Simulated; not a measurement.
Geometry optimisation: input, command and trajectory.

```yaml
crystal:
  lattice:
    - [6.3757760411, 3.6810560136, 2.4907121483]
    - [-6.3757760411, 3.6810560136, 2.4907121483]
    - [0.0, -7.3621120272, 2.4907121484]
  atoms:
    - { symbol: Si, position: [0.2269625024, 0.7384855265, 0.9648036251] }
    - { symbol: Si, position: [0.7384855265, 0.9648036251, 0.2269625024] }
    - { symbol: Si, position: [0.7730374976, 0.2615144735, 0.0351963749] }
    - { symbol: Si, position: [0.2615144735, 0.0351963749, 0.7730374976] }
    - { symbol: Si, position: [0.9648036251, 0.2269625024, 0.7384855265] }
    - { symbol: Si, position: [0.0351963749, 0.7730374976, 0.2615144735] }
    - { symbol: O, position: [0.5221527729, 0.1939568624, 0.9289717882] }
    - { symbol: O, position: [0.8237573047, 0.1556855489, 0.1793051439] }
    - { symbol: O, position: [0.0710282118, 0.4778472271, 0.8060431376] }
    - { symbol: O, position: [0.4778472271, 0.8060431376, 0.0710282118] }
    - { symbol: O, position: [0.8206948561, 0.1762426953, 0.8443144511] }
    - { symbol: O, position: [0.8443144511, 0.8206948561, 0.1762426953] }
    - { symbol: O, position: [0.1556855489, 0.1793051439, 0.8237573047] }
    - { symbol: O, position: [0.1762426953, 0.8443144511, 0.8206948561] }
    - { symbol: O, position: [0.1793051439, 0.8237573047, 0.1556855489] }
    - { symbol: O, position: [0.8060431376, 0.0710282118, 0.4778472271] }
    - { symbol: O, position: [0.1939568624, 0.9289717882, 0.5221527729] }
    - { symbol: O, position: [0.9289717882, 0.5221527729, 0.1939568624] }
basis:
  ecutwfc: 420
kpoints:
  mp_grid: { grid: [6, 6, 6] }
hamiltonian:
  xc: lda
scf:
  occupations: { method: gaussian, width: 0.02 }
output:
  forces: true
  stress: true
  eigenvalues: true
relax:
  adjacent_minimum: "off"
  f_tol: 0.01
  max_steps: 30
  cell: { stress_tol: 0.1, fix: [volume] }
```

```bash
dft run input.yaml --threads 4 --pin off --max-ram 10240MiB --backend cpu --events-out ev --progress --plain --runs-dir out
```

Computed with DFT LDA, scalar-relativistic, plane waves, PAW.

The volume is held at 1.1 times that of the relaxed cell.

Of 9 frames 8 are shown, positions in Å and forces in eV/Å; the SCF threshold varies from step to step. Steps run on the plane waves of an earlier cell, with a Pulay correction in the pressure. The basis is chosen afresh for the last frame, the zero of the energies, and at times for earlier ones too; energy and pressure can step there, also at an unchanged geometry. Where two frames share a geometry here, they differ by under 2 meV/atom and 0.3 GPa.

```xyz
18
Lattice="6.3758 3.6811 2.4907 -6.3758 3.6811 2.4907 0.0000 -7.3621 2.4907" Properties=species:S:1:pos:R:3:forces:R:3 pbc="T T T" step=1 free_energy_over_end_meV_per_atom=10.35 pressure_GPa=-4.93
Si   -3.2614   -3.5491    4.8077    0.0132   -0.0128    0.0146
Si   -1.4430    4.5990    4.8077   -0.0176   -0.0050    0.0146
Si    3.2614    3.5491    2.6644   -0.0132    0.0128   -0.0146
Si    1.4430   -4.5990    2.6644    0.0176    0.0050   -0.0146
Si    4.7043   -1.0499    4.8077    0.0045    0.0178    0.0146
Si   -4.7043    1.0499    2.6644   -0.0045   -0.0178   -0.0146
O     2.0925   -4.2032    4.0974    0.1849    0.0028   -0.1585
O     4.2595    2.2853    2.8861   -0.1354   -0.0209   -0.3067
O    -2.5938   -3.9137    3.3747    0.0949   -0.1588    0.1585
O    -2.0925    4.2032    3.3747   -0.1849   -0.0028    0.1585
O     4.1089   -2.5462    4.5860   -0.0858    0.1069    0.3067
O     0.1506    4.8315    4.5860   -0.0497   -0.1277    0.3067
O    -0.1506   -4.8315    2.8861    0.0497    0.1277   -0.3067
O    -4.2595   -2.2853    4.5860    0.1354    0.0209    0.3067
O    -4.1089    2.5462    2.8861    0.0858   -0.1069   -0.3067
O     4.6863   -0.2894    3.3747    0.0901    0.1616    0.1585
O    -4.6863    0.2894    4.0974   -0.0901   -0.1616   -0.1585
O     2.5938    3.9137    4.0974   -0.0949    0.1588   -0.1585
18
Lattice="6.3680 3.6766 2.4968 -6.3680 3.6766 2.4968 0.0000 -7.3531 2.4968" Properties=species:S:1:pos:R:3:forces:R:3 pbc="T T T" step=2 free_energy_over_end_meV_per_atom=7.76 pressure_GPa=-4.31
Si   -3.2532   -3.5556    4.8333   -0.0039    0.0080   -0.0074
Si   -1.4527    4.5951    4.8333    0.0089   -0.0007   -0.0074
Si    3.2532    3.5556    2.6571    0.0039   -0.0080    0.0074
Si    1.4527   -4.5951    2.6571   -0.0089    0.0007    0.0074
Si    4.7058   -1.0395    4.8333   -0.0050   -0.0074   -0.0074
Si   -4.7058    1.0395    2.6571    0.0050    0.0074    0.0074
O     2.0986   -4.1900    4.0858    0.1882    0.0577   -0.1192
O     4.2436    2.2910    2.8860   -0.0712   -0.0570   -0.2536
O    -2.5793   -3.9124    3.4046    0.1441   -0.1342    0.1192
O    -2.0986    4.1900    3.4046   -0.1882   -0.0577    0.1192
O     4.1058   -2.5295    4.6044   -0.0850    0.0331    0.2536
O     0.1377    4.8205    4.6044    0.0138   -0.0902    0.2536
O    -0.1377   -4.8205    2.8860   -0.0138    0.0902   -0.2536
O    -4.2436   -2.2910    4.6044    0.0712    0.0570    0.2536
O    -4.1058    2.5295    2.8860    0.0850   -0.0331   -0.2536
O     4.6779   -0.2775    3.4046    0.0442    0.1918    0.1192
O    -4.6779    0.2775    4.0858   -0.0442   -0.1918   -0.1192
O     2.5793    3.9124    4.0858   -0.1441    0.1342   -0.1192
18
Lattice="6.3422 3.6617 2.5172 -6.3422 3.6617 2.5172 0.0000 -7.3233 2.5172" Properties=species:S:1:pos:R:3:forces:R:3 pbc="T T T" step=3 free_energy_over_end_meV_per_atom=6.41 pressure_GPa=-2.00
Si   -3.2241   -3.5737    4.9214   -0.1869    0.5295   -0.6738
Si   -1.4829    4.5790    4.9214    0.5520   -0.1029   -0.6738
Si    3.2241    3.5737    2.6302    0.1869   -0.5295    0.6738
Si    1.4829   -4.5790    2.6302   -0.5520    0.1029    0.6738
Si    4.7070   -1.0053    4.9214   -0.3651   -0.4266   -0.6738
Si   -4.7070    1.0053    2.6302    0.3651    0.4266    0.6738
O     2.1325   -4.1357    4.0478   -0.3340    0.0045   -0.4910
O     4.1993    2.2908    2.8770   -0.3860    0.7228    0.0571
O    -2.5154   -3.9146    3.5037   -0.1632    0.2915    0.4910
O    -2.1325    4.1357    3.5037    0.3340   -0.0045    0.4910
O     4.0836   -2.4913    4.6745    0.4330    0.6957   -0.0571
O     0.1157    4.7821    4.6745   -0.8190    0.0271   -0.0571
O    -0.1157   -4.7821    2.8770    0.8190   -0.0271    0.0571
O    -4.1993   -2.2908    4.6745    0.3860   -0.7228   -0.0571
O    -4.0836    2.4913    2.8770   -0.4330   -0.6957    0.0571
O     4.6479   -0.2211    3.5037   -0.1709   -0.2870    0.4910
O    -4.6479    0.2211    4.0478    0.1709    0.2870   -0.4910
O     2.5154    3.9146    4.0478    0.1632   -0.2915   -0.4910
18
Lattice="6.3359 3.6580 2.5222 -6.3359 3.6580 2.5222 0.0000 -7.3161 2.5222" Properties=species:S:1:pos:R:3:forces:R:3 pbc="T T T" step=4 free_energy_over_end_meV_per_atom=3.75 pressure_GPa=-1.26
Si   -3.2190   -3.5844    4.9449   -0.0502   -0.0485    0.0258
Si   -1.4946    4.5799    4.9449   -0.0169    0.0677    0.0258
Si    3.2190    3.5844    2.6216    0.0502    0.0485   -0.0258
Si    1.4946   -4.5799    2.6216    0.0169   -0.0677   -0.0258
Si    4.7137   -0.9956    4.9449    0.0671   -0.0192    0.0258
Si   -4.7137    0.9956    2.6216   -0.0671    0.0192   -0.0258
O     2.1406   -4.1209    4.0161    0.1585    0.3288    0.0978
O     4.1731    2.3187    2.8710    0.2719   -0.2747    0.0557
O    -2.4985   -3.9142    3.5504    0.3640    0.0271   -0.0978
O    -2.1406    4.1209    3.5504   -0.1585   -0.3288   -0.0978
O     4.0946   -2.4547    4.6955   -0.1019   -0.3728   -0.0557
O     0.0785    4.7733    4.6955    0.3738    0.0982   -0.0557
O    -0.0785   -4.7733    2.8710   -0.3738   -0.0982    0.0557
O    -4.1731   -2.3187    4.6955   -0.2719    0.2747   -0.0557
O    -4.0946    2.4547    2.8710    0.1019    0.3728    0.0557
O     4.6391   -0.2067    3.5504   -0.2054    0.3017   -0.0978
O    -4.6391    0.2067    4.0161    0.2054   -0.3017    0.0978
O     2.4985    3.9142    4.0161   -0.3640   -0.0271    0.0978
18
Lattice="6.3365 3.6584 2.5217 -6.3365 3.6584 2.5217 0.0000 -7.3168 2.5217" Properties=species:S:1:pos:R:3:forces:R:3 pbc="T T T" step=5 free_energy_over_end_meV_per_atom=0.28 pressure_GPa=-0.73
Si   -3.2238   -3.5956    4.9594    0.0795   -0.0039   -0.0032
Si   -1.5020    4.5897    4.9594   -0.0432   -0.0669   -0.0032
Si    3.2238    3.5956    2.6055   -0.0795    0.0039    0.0032
Si    1.5020   -4.5897    2.6055    0.0432    0.0669    0.0032
Si    4.7258   -0.9941    4.9594   -0.0364    0.0708   -0.0032
Si   -4.7258    0.9941    2.6055    0.0364   -0.0708    0.0032
O     2.1783   -4.0584    3.9586   -0.0035    0.0164   -0.0027
O     4.1815    2.3341    2.8668    0.0175    0.0129    0.0143
O    -2.4256   -3.9157    3.6064    0.0124    0.0112    0.0027
O    -2.1783    4.0584    3.6064    0.0035   -0.0164    0.0027
O     4.1122   -2.4542    4.6982    0.0199   -0.0087   -0.0143
O     0.0693    4.7884    4.6982   -0.0024    0.0216   -0.0143
O    -0.0693   -4.7884    2.8668    0.0024   -0.0216    0.0143
O    -4.1815   -2.3341    4.6982   -0.0175   -0.0129   -0.0143
O    -4.1122    2.4542    2.8668   -0.0199    0.0087    0.0143
O     4.6039   -0.1428    3.6064   -0.0160    0.0052    0.0027
O    -4.6039    0.1428    3.9586    0.0160   -0.0052   -0.0027
O     2.4256    3.9157    3.9586   -0.0124   -0.0112   -0.0027
18
Lattice="6.3298 3.6545 2.5271 -6.3298 3.6545 2.5271 0.0000 -7.3090 2.5271" Properties=species:S:1:pos:R:3:forces:R:3 pbc="T T T" step=6 free_energy_over_end_meV_per_atom=0.18 pressure_GPa=-0.56
Si   -3.2089   -3.5913    4.9682   -0.0075    0.0000    0.0021
Si   -1.5057    4.5746    4.9682    0.0037    0.0065    0.0021
Si    3.2089    3.5913    2.6129    0.0075    0.0000   -0.0021
Si    1.5057   -4.5746    2.6129   -0.0037   -0.0065   -0.0021
Si    4.7146   -0.9834    4.9682    0.0038   -0.0065    0.0021
Si   -4.7146    0.9834    2.6129   -0.0038    0.0065   -0.0021
O     2.1584   -4.0313    3.9711    0.0015    0.0001    0.0015
O     4.1688    2.3272    2.8518   -0.0011   -0.0004   -0.0036
O    -2.4120   -3.8849    3.6100    0.0009   -0.0013   -0.0015
O    -2.1584    4.0313    3.6100   -0.0015   -0.0001   -0.0015
O     4.0999   -2.4467    4.7293   -0.0009    0.0007    0.0036
O     0.0690    4.7739    4.7293   -0.0002   -0.0011    0.0036
O    -0.0690   -4.7739    2.8518    0.0002    0.0011   -0.0036
O    -4.1688   -2.3272    4.7293    0.0011    0.0004    0.0036
O    -4.0999    2.4467    2.8518    0.0009   -0.0007   -0.0036
O     4.5704   -0.1464    3.6100    0.0007    0.0014   -0.0015
O    -4.5704    0.1464    3.9711   -0.0007   -0.0014    0.0015
O     2.4120    3.8849    3.9711   -0.0009    0.0013    0.0015
18
Lattice="6.3298 3.6545 2.5271 -6.3298 3.6545 2.5271 0.0000 -7.3090 2.5271" Properties=species:S:1:pos:R:3:forces:R:3 pbc="T T T" step=7 free_energy_over_end_meV_per_atom=0.04 pressure_GPa=-0.55
Si   -3.2089   -3.5913    4.9682   -0.0081    0.0000    0.0023
Si   -1.5057    4.5746    4.9682    0.0041    0.0070    0.0023
Si    3.2089    3.5913    2.6129    0.0081    0.0000   -0.0023
Si    1.5057   -4.5746    2.6129   -0.0041   -0.0070   -0.0023
Si    4.7146   -0.9834    4.9682    0.0040   -0.0071    0.0023
Si   -4.7146    0.9834    2.6129   -0.0040    0.0071   -0.0023
O     2.1584   -4.0313    3.9711    0.0014    0.0003    0.0015
O     4.1688    2.3272    2.8518   -0.0012   -0.0005   -0.0038
O    -2.4120   -3.8849    3.6100    0.0010   -0.0011   -0.0015
O    -2.1584    4.0313    3.6100   -0.0014   -0.0003   -0.0015
O     4.0999   -2.4467    4.7293   -0.0010    0.0008    0.0038
O     0.0690    4.7739    4.7293   -0.0002   -0.0013    0.0038
O    -0.0690   -4.7739    2.8518    0.0002    0.0013   -0.0038
O    -4.1688   -2.3272    4.7293    0.0012    0.0005    0.0038
O    -4.0999    2.4467    2.8518    0.0010   -0.0008   -0.0038
O     4.5704   -0.1464    3.6100    0.0005    0.0014   -0.0015
O    -4.5704    0.1464    3.9711   -0.0005   -0.0014    0.0015
O     2.4120    3.8849    3.9711   -0.0010    0.0011    0.0015
18
Lattice="6.3234 3.6508 2.5322 -6.3234 3.6508 2.5322 0.0000 -7.3016 2.5322" Properties=species:S:1:pos:R:3:forces:R:3 pbc="T T T" step=9 free_energy_over_end_meV_per_atom=0.00 pressure_GPa=-0.47
Si   -3.2010   -3.5872    4.9776    0.0001   -0.0004    0.0000
Si   -1.5062    4.5657    4.9776   -0.0003    0.0001    0.0000
Si    3.2010    3.5872    2.6189   -0.0001    0.0004    0.0000
Si    1.5062   -4.5657    2.6189    0.0003   -0.0001    0.0000
Si    4.7071   -0.9785    4.9776    0.0003    0.0002    0.0000
Si   -4.7071    0.9785    2.6189   -0.0003   -0.0002    0.0000
O     2.1501   -4.0197    3.9803   -0.0010    0.0009    0.0000
O     4.1607    2.3225    2.8494   -0.0006   -0.0004   -0.0007
O    -2.4061   -3.8720    3.6162    0.0003    0.0014    0.0000
O    -2.1501    4.0197    3.6162    0.0010   -0.0009    0.0000
O     4.0917   -2.4420    4.7470   -0.0006    0.0003    0.0007
O     0.0690    4.7645    4.7470    0.0000   -0.0007    0.0007
O    -0.0690   -4.7645    2.8494    0.0000    0.0007   -0.0007
O    -4.1607   -2.3225    4.7470    0.0006    0.0004    0.0007
O    -4.0917    2.4420    2.8494    0.0006   -0.0003   -0.0007
O     4.5563   -0.1478    3.6162   -0.0013   -0.0004    0.0000
O    -4.5563    0.1478    3.9803    0.0013    0.0004    0.0000
O     2.4061    3.8720    3.9803   -0.0003   -0.0014    0.0000
```

It took 73 s on 4 threads of Intel(R) Xeon(R) 6975P-C (Granite Rapids) (shared host), peak memory 1.2 GiB.